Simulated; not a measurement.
## Trial inputs on ScB2

The reference input for the program (plane-wave DFT with PAW):

```yaml
crystal:
  lattice:
    - [3.1499999905, 0.0, 0.0]
    - [-1.5749999953, 2.7279800137, 0.0]
    - [0.0, 0.0, 3.52]
  atoms:
    - { symbol: Sc, position: [0.0, 0.0, 0.0] }
    - { symbol: B, position: [0.3333333333, 0.6666666667, 0.5] }
    - { symbol: B, position: [0.6666666667, 0.3333333333, 0.5] }
basis:
  ecutwfc: 420
kpoints:
  mp_grid: { grid: [6, 6, 4] }
hamiltonian:
  xc: pbe
scf:
  occupations: { method: gaussian, width: 0.1 }
output:
  forces: true
  stress: true
  eigenvalues: true
```

Command:

```bash
dft run input.yaml --threads 1 --pin off --max-ram 1331MiB --backend cpu --events-out ev --progress --plain --runs-dir out
```

The run converges in 6 SCF iterations on 21 irreducible k-points: pressure -0.91 GPa, no gap.

Settings here are deliberately varied, not converged. Each trial's input is given as a difference from the reference's; energies are extrapolated to zero smearing where there is one, and pressure is positive in compression.

**Question.** Trial 1:

```diff
 crystal:
   atoms:
-    - { symbol: Sc, position: [0.0, 0.0, 0.0] }
+    - { symbol: Sc, position: [0.0, 0.0, 0.0], spin: -0.5 }
 scf:
-  occupations: { method: gaussian, width: 0.1 }
+  occupations: { method: cold, width: 0.28 }
+  lower_state_search: "off"
 output:
+  populations: true
+magnetization:
+  spin_polarized: true
```

What happens?

**Answer.** The run converges in 15 SCF iterations on 21 irreducible k-points: energy 1.14 meV per atom below the reference, pressure -0.89 GPa, no gap, cell moment 0.00 μB. It warns that the starting moments were lost; that the state wasn't tested for a lower one.

**Question.** Trial 2:

```diff
 basis:
-  ecutwfc: 420
+  ecutwfc: "22 Ry"
 hamiltonian:
+  hubbard: { sites: [{ species: Sc, l: d, u_eff: 4.9 }] }
```

How does this run end?

**Answer.** The run converges in 8 SCF iterations on 21 irreducible k-points: pressure 5.62 GPa, no gap. It warns that the cutoff lies under the recommended one, 420 eV for these potentials; that the count of filled bands differs between k-points. Under a U the state reached may not be the lowest.

**Question.** Trial 3:

```diff
 basis:
-  ecutwfc: 420
+  ecutwfc: "21 Ha"
 kpoints:
-  mp_grid: { grid: [6, 6, 4] }
+  mp_grid: { grid: [3, 3, 2] }
 scf:
-  occupations: { method: gaussian, width: 0.1 }
+  occupations: { method: fermi_dirac, width: 0.11 }
+  eigensolver: { kind: davidson }
+  convergence: { dr2_threshold: "1e-3 eV" }
+  max_iter: 87
```

What does the program give?

**Answer.** The run converges in 6 SCF iterations on 6 irreducible k-points: energy 139 meV per atom above the reference, pressure -0.70 GPa, no gap. It warns that the SCF threshold is loose for the forces; that the SCF threshold is loose for the stress.

**Question.** Trial 4:

```diff
 basis:
-  ecutwfc: 420
+  ecutwfc: "45 Ry"
 kpoints:
-  mp_grid: { grid: [6, 6, 4] }
+  mp_grid: { grid: [2, 1, 4], shift: [0.5, 0.5, 0.5] }
 hamiltonian:
-  xc: pbe
+  xc: pw92
```

What does the program give?

**Answer.** The run converges in 6 SCF iterations on 2 irreducible k-points: pressure -17.66 GPa, largest force 1.437 eV/Å, no gap. It warns that the mesh lowers the symmetry.

Time and hardware: 5 timed runs behind this (inputs of 3 atoms) took 1.5 to 7.1 s of wall time each (median 2.3 s), on one thread (processor not recorded). For example: PBE single point (3 runs), 2.2 to 7.1 s each; PBE+U single point, 3.9 s. This isn't a like-for-like benchmark. The program was a development build.
